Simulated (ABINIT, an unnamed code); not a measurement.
This is a calculation of Ge3Pd for the unnamed code. Atoms were shifted at random by some hundredths of an Å from the given cell, which wasn't relaxed again for these runs. The cell comes from a database or a generator and needn't be the stable form of this composition.

The input input.yaml:

```yaml
crystal:
  lattice:
    - [4.142023, 0.0, 0.0]
    - [0.0, 4.142023, 0.0]
    - [0.0, 0.0, 4.142023]
  atoms:
    - { symbol: Pd, position: [0.00622, -0.004141, -0.016869] }
    - { symbol: Ge, position: [0.500399, 0.496279, 5.7e-05] }
    - { symbol: Ge, position: [0.499462, 0.005685, 0.499023] }
    - { symbol: Ge, position: [0.009616, 0.493489, 0.506108] }
kpoints:
  mp_grid: { grid: [7, 7, 7] }
scf:
  occupations: { method: fermi_dirac, width: 0.05 }
hamiltonian:
  xc: pbesol
  pseudopotentials: { kind: all_electron, lapw: { basis_error: 0.001 } }
output:
  forces: true
  stress: true
  eigenvalues: true
  populations: true
```

Potentials or basis: all-electron LAPW, scalar-relativistic.

Launch:

```sh
$ dft run input.yaml --threads 2 --pin off --max-ram 8192MiB --backend cpu --events-out ev --progress --plain --runs-dir out
```

Question: Translate it to ABINIT 10.8.3 (patched build). Potentials or basis there: PseudoDojo NC SR PBEsol v0.4.1 standard, cutoff 1116 eV.

Answer: As run (cutoffs and basis follow the program's own potentials, and thresholds, step limits or extra output files can differ):

Contents of run.abi:

```
# Pseudopotentials
pp_dirpath "./"
pseudos "Pd.upf, Ge.upf"

# Structure
acell 7.8272890719 7.8272890719 7.8272890719
rprim
     1.0000000000     0.0000000000     0.0000000000
     0.0000000000     1.0000000000     0.0000000000
     0.0000000000     0.0000000000     1.0000000000
ntypat 2
znucl 46 32
natom 4
typat 1 2 2 2
xred
     0.0062200000    -0.0041410000    -0.0168690000
     0.5003990000     0.4962790000     0.0000570000
     0.4994620000     0.0056850000     0.4990230000
     0.0096160000     0.4934890000     0.5061080000
chkprim 0
chksymtnons 0
tolsym 1.0e-6

# Plane-wave basis
ecut 41.0

# k points
kptopt 1
ngkpt 7 7 7
nshiftk 1
shiftk 0.0 0.0 0.0

# Exchange and correlation
ixc -116133

# Bands and occupations
nband 36
occopt 3
tsmear 0.00183747

# SCF cycle
nstep 100
tolvrs 1.0e-10

# Output
iomode 3
prtwf 0
prtden 0
prteig 0
prtebands 0
```

Potentials or basis: PseudoDojo NC SR PBEsol v0.4.1 standard.

The run is started by

```sh
$ abinit run.abi > log 2>&1
```

Both were run:

|  | unnamed code | ABINIT |
| --- | --- | --- |
| Pressure | -4.5 GPa | -4.6 GPa |
| Largest force | 0.132 eV/Å | 0.134 eV/Å |

Where the unnamed code's input types no cutoff or centring, it takes its own default and a Γ-centred mesh.

Pressure is positive in compression.

Wall-clock with 4 atoms in the input: PBEsol single point in the unnamed code, 2.3 min on 2 threads of Arm Neoverse V2. Time covers all that its run computed. The hosts were shared, and the unnamed code was a development build.
